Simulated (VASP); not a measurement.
# Y5Si3 (P6_3/mcm) in VASP: electric field gradients with PBE

Aim: the electric field gradients of Y5Si3 with PBE.

Everything below comes from runs of VASP 6.6.1. Logs are shortened: lines on timing, memory, paths and dates and some standing lists are left out, and cuts for length are marked.

## (1) The cell of the first run

It takes space group P6_3/mcm (No. 193, hexagonal). The conventional cell has a = 8.453 Å, b = 8.453 Å, c = 6.401 Å, α = 90.00°, β = 90.00°, γ = 120.00°. Within 3.9 Å of Y (site symmetry m2m) lie 5 Si at 2.91 to 3.44 Å and 10 Y at 3.56 to 3.80 Å. Within 4.0 Å of Y (site symmetry 32) lie 6 Si at 3.05 Å and 8 Y at 3.20 to 3.64 Å. Si (site symmetry m2m) has 9 Y at 2.91 to 3.44 Å and 2 Si at 3.67 Å within 3.8 Å.

## (2) Electric field gradients, PBE

INCAR

```
  ALGO = Fast
  EDIFF = 1E-8
  ENCUT = 520
  GGA = PE
  ISIF = 2
  ISMEAR = -1
  LASPH = T
  LCHARG = F
  LEFG = T
  LREAL = Auto
  LWAVE = F
  NBANDS = 81
  NELM = 100
  PREC = Accurate
  SIGMA = 0.05
```

KPOINTS

```
k-points
0
Gamma
  4 4 5
```

POSCAR

```
Y5Si3
1.0
    8.4526652036      0.0000000000      0.0000000000
   -4.2263326018      7.3202227960      0.0000000000
    0.0000000000      0.0000000000      6.4012239200
Y Si
10 6
Direct
    0.0000000000      0.7566394400      0.7500000000
    0.0000000000      0.2433605600      0.2500000000
    0.7566394400      0.7566394400      0.2500000000
    0.7566394400      0.0000000000      0.7500000000
    0.2433605600      0.2433605600      0.7500000000
    0.2433605600      0.0000000000      0.2500000000
    0.3333333333      0.6666666667      0.5000000000
    0.6666666667      0.3333333333      0.0000000000
    0.6666666667      0.3333333333      0.5000000000
    0.3333333333      0.6666666667      0.0000000000
    0.3938606400      0.0000000000      0.7500000000
    0.3938606400      0.3938606400      0.2500000000
    0.0000000000      0.6061393600      0.2500000000
    0.0000000000      0.3938606400      0.7500000000
    0.6061393600      0.6061393600      0.7500000000
    0.6061393600      0.0000000000      0.2500000000
```

Potentials or basis: VASP PAW PBE potentials, release 64 (Y_sv, Si).

Command:

```console
> cat potpaw_PBE.64/Y_sv/POTCAR potpaw_PBE.64/Si/POTCAR > POTCAR
> mpirun -np 1 vasp_std > vasp.out
```

OUTCAR:

```text
EDIFF = 1E-8
   ENCUT = 520
   GGA = PE
   ISIF = 2
   ISMEAR = -1
   LASPH = T
   LREAL = Auto
   NELM = 100
   PREC = Accurate

 ion  position               nearest neighbor table
   1  0.000  0.757  0.750-  11 2.91  15 2.91  14 3.07  13 3.44  13 3.44   5 3.56   4 3.56  10 3.64
                             7 3.64   8 3.64   9 3.64   6 3.80   6 3.80   3 3.80   3 3.80
   2  0.000  0.243  0.250-  16 2.91  12 2.91  13 3.07  14 3.44  14 3.44   3 3.56   6 3.56   9 3.64
                             8 3.64  10 3.64   7 3.64   4 3.80   4 3.80   5 3.80   5 3.80
   3  0.757  0.757  0.250-  16 2.91  13 2.91  12 3.07  15 3.44  15 3.44   2 3.56   6 3.56   9 3.64
                             8 3.64  10 3.64   7 3.64   4 3.80   4 3.80   1 3.80   1 3.80
   4  0.757  0.000  0.750-  14 2.91  15 2.91  11 3.07  16 3.44  16 3.44   5 3.56   1 3.56   9 3.64
                             8 3.64  10 3.64   7 3.64   2 3.80   2 3.80   3 3.80   3 3.80
   5  0.243  0.243  0.750-  11 2.91  14 2.91  15 3.07  12 3.44  12 3.44   1 3.56   4 3.56  10 3.64
                             7 3.64   8 3.64   9 3.64   6 3.80   6 3.80   2 3.80   2 3.80
   6  0.243  0.000  0.250-  12 2.91  13 2.91  16 3.07  11 3.44  11 3.44   3 3.56   2 3.56  10 3.64
                             7 3.64   8 3.64   9 3.64   5 3.80   1 3.80   5 3.80   1 3.80
   7  0.333  0.667  0.500-  11 3.05  13 3.05  16 3.05  14 3.05  12 3.05  15 3.05  10 3.20  10 3.20
                             6 3.64   1 3.64   2 3.64   4 3.64   5 3.64   3 3.64
   8  0.667  0.333  0.000-  16 3.05  14 3.05  11 3.05  13 3.05  15 3.05  12 3.05   9 3.20   9 3.20
                             4 3.64   2 3.64   1 3.64   6 3.64   3 3.64   5 3.64
   9  0.667  0.333  0.500-  16 3.05  14 3.05  11 3.05  13 3.05  15 3.05  12 3.05   8 3.20   8 3.20
                             4 3.64   2 3.64   1 3.64   6 3.64   3 3.64   5 3.64
  10  0.333  0.667  0.000-  11 3.05  13 3.05  16 3.05  14 3.05  12 3.05  15 3.05   7 3.20   7 3.20
                             6 3.64   1 3.64   2 3.64   4 3.64   5 3.64   3 3.64
  11  0.394  0.000  0.750-   1 2.91   5 2.91   7 3.05  10 3.05   9 3.05   8 3.05   4 3.07   6 3.44
                             6 3.44
  12  0.394  0.394  0.250-   6 2.91   2 2.91   7 3.05  10 3.05   9 3.05   8 3.05   3 3.07   5 3.44
                             5 3.44
  13  0.000  0.606  0.250-   6 2.91   3 2.91   7 3.05  10 3.05   9 3.05   8 3.05   2 3.07   1 3.44
                             1 3.44
  14  0.000  0.394  0.750-   4 2.91   5 2.91   8 3.05   9 3.05   7 3.05  10 3.05   1 3.07   2 3.44
                             2 3.44
  15  0.606  0.606  0.750-   4 2.91   1 2.91   8 3.05   9 3.05   7 3.05  10 3.05   5 3.07   3 3.44
                             3 3.44
  16  0.606  0.000  0.250-   2 2.91   3 2.91   8 3.05   9 3.05   7 3.05  10 3.05   6 3.07   4 3.44
                             4 3.44

  LATTYP: Found a hexagonal cell.
 ALAT       =     8.4526652036
 C/A-ratio  =     0.7573024325

  Lattice vectors:

 A1 = (   8.4526652036,   0.0000000000,   0.0000000000)
[... 1194 lines left out ...]
  in kB       -1.8281468     -1.8281468     -4.6909259      0.0000000      0.0000000      0.0000000
  external PRESSURE =      -2.7824065 kB  Pullay stress =       0.0000000 kB

 VOLUME and BASIS-vectors are now :
 -----------------------------------------------------------------------------
  energy-cutoff  :      520.00
  volume of cell :      396.08
      direct lattice vectors                 reciprocal lattice vectors
     8.452665204  0.000000000  0.000000000     0.118305881  0.068303932  0.000000000
    -4.226332602  7.320222796  0.000000000     0.000000000  0.136607864  0.000000000
     0.000000000  0.000000000  6.401223920     0.000000000  0.000000000  0.156220125

 POSITION                                       TOTAL-FORCE (eV/Angst)
 -----------------------------------------------------------------------------------
     -3.19781      5.53877      4.80092         0.021058     -0.036474     -0.000000
     -1.02852      1.78145      1.60031        -0.021058      0.036474      0.000000
      3.19781      5.53877      1.60031        -0.021058     -0.036474     -0.000000
      6.39562      0.00000      4.80092        -0.042116      0.000000     -0.000000
      1.02852      1.78145      4.80092         0.021058      0.036474      0.000000
      2.05705      0.00000      1.60031         0.042116      0.000000      0.000000
[... 8 lines left out ...]
      2.56175      4.43708      4.80092        -0.019664     -0.034058     -0.000000
      5.12349      0.00000      1.60031        -0.039327      0.000000     -0.000000
 -----------------------------------------------------------------------------------
    total drift:                                0.000000      0.000000      0.000000

  FREE ENERGIE OF THE ION-ELECTRON SYSTEM (eV)
  ---------------------------------------------------
  free  energy   TOTEN  =      -108.5770434492 eV

  energy  without entropy=     -108.4932625295  energy(sigma->0) =     -108.53515299

 Electric field gradients (V/A^2)
---------------------------------------------------------------------
 ion       V_xx      V_yy      V_zz      V_xy      V_xz      V_yz
---------------------------------------------------------------------
   1     -38.811    -3.813    42.625   -30.309    -0.000    -0.000
   2     -38.811    -3.813    42.625   -30.309     0.000     0.000
   3     -38.811    -3.813    42.625    30.309    -0.000     0.000
   4      13.686   -56.310    42.625     0.000    -0.000     0.000
   5     -38.811    -3.813    42.625    30.309    -0.000    -0.000
   6      13.686   -56.310    42.625     0.000    -0.000     0.000
[... 8 lines left out ...]
  15     -15.785   -16.431    32.215    -0.559    -0.000    -0.000
  16     -16.754   -15.462    32.215     0.000     0.000    -0.000
---------------------------------------------------------------------

 Electric field gradients after diagonalization (V/A^2)
 (convention: |V_zz| > |V_xx| > |V_yy|)
----------------------------------------------------------------------
 ion       V_xx      V_yy      V_zz     asymmetry (V_yy - V_xx)/ V_zz
----------------------------------------------------------------------
   1      42.625    13.686   -56.310       0.514
   2      42.625    13.686   -56.310       0.514
   3      42.625    13.686   -56.311       0.514
   4      42.625    13.686   -56.310       0.514
   5      42.625    13.686   -56.311       0.514
   6      42.625    13.686   -56.310       0.514
[... 8 lines left out ...]
  15     -16.754   -15.462    32.215       0.040
  16     -16.754   -15.462    32.215       0.040
----------------------------------------------------------------------

           NMR quadrupolar parameters

 Cq : quadrupolar parameter    Cq=e*Q*V_zz/h
 eta: asymmetry parameters     (V_yy - V_xx)/ V_zz
 Q  : nuclear electric quadrupole moment in mb (millibarn)
----------------------------------------------------------------------
 ion       Cq(MHz)       eta       Q (mb)
----------------------------------------------------------------------
   1      -0.136       0.514       1.000
   2      -0.136       0.514       1.000
   3      -0.136       0.514       1.000
   4      -0.136       0.514       1.000
   5      -0.136       0.514       1.000
   6      -0.136       0.514       1.000
[... 8 lines left out ...]
  15       0.078       0.040       1.000
  16       0.078       0.040       1.000
----------------------------------------------------------------------
```

Run time: 21 min. Hardware: 1 thread of Intel Xeon 6975P-C (Granite Rapids), shared host; peak memory 0.57 GiB.

What came out:

```yaml
Free_energy: -108.5770 eV
Pressure: -0.3 GPa
Largest_force: 0.042 eV/Å
Band_gap_on_the_k_mesh: zero (bands 67 and 68 overlap by 0.35 eV)
Largest_electric_field_gradient_by_atom: Y -56.3, +1.9 (each value once); Si +32.2 V/Å²
```

Forces on the atoms (eV/Å):
```
Y    0.021 -0.036  0.000
Y   -0.021  0.036  0.000
Y   -0.021 -0.036  0.000
Y   -0.042  0.000  0.000
Y    0.021  0.036  0.000
Y    0.042  0.000  0.000
Y    0.000  0.000  0.000
Y    0.000  0.000  0.000
Y    0.000  0.000  0.000
Y    0.000  0.000  0.000
Si   0.039  0.000  0.000
Si   0.020  0.034  0.000
Si   0.020 -0.034  0.000
Si  -0.020  0.034  0.000
Si  -0.020 -0.034  0.000
Si  -0.039  0.000  0.000
```

Stress tensor (GPa, compression positive):
```
-0.18  0.00  0.00
 0.00 -0.18  0.00
 0.00  0.00 -0.47
```

Electric field gradients, principal values (V/Å²):
```tsv
atom	least	middle	greatest (by size)
1 Y	13.686	42.625	-56.310
2 Y	13.686	42.625	-56.310
3 Y	13.686	42.625	-56.311
4 Y	13.686	42.625	-56.310
5 Y	13.686	42.625	-56.311
6 Y	13.686	42.625	-56.310
7 Y	-0.950	-0.950	1.899
8 Y	-0.950	-0.950	1.899
9 Y	-0.950	-0.950	1.899
10 Y	-0.950	-0.950	1.899
11 Si	-15.462	-16.754	32.215
12 Si	-15.462	-16.754	32.215
13 Si	-15.462	-16.754	32.215
14 Si	-15.462	-16.754	32.215
15 Si	-15.462	-16.754	32.215
16 Si	-15.462	-16.754	32.215
```

Caveat: without QUAD_EFG the Cq values of the log hold for a quadrupole moment of 1 mb, not for the nuclei.
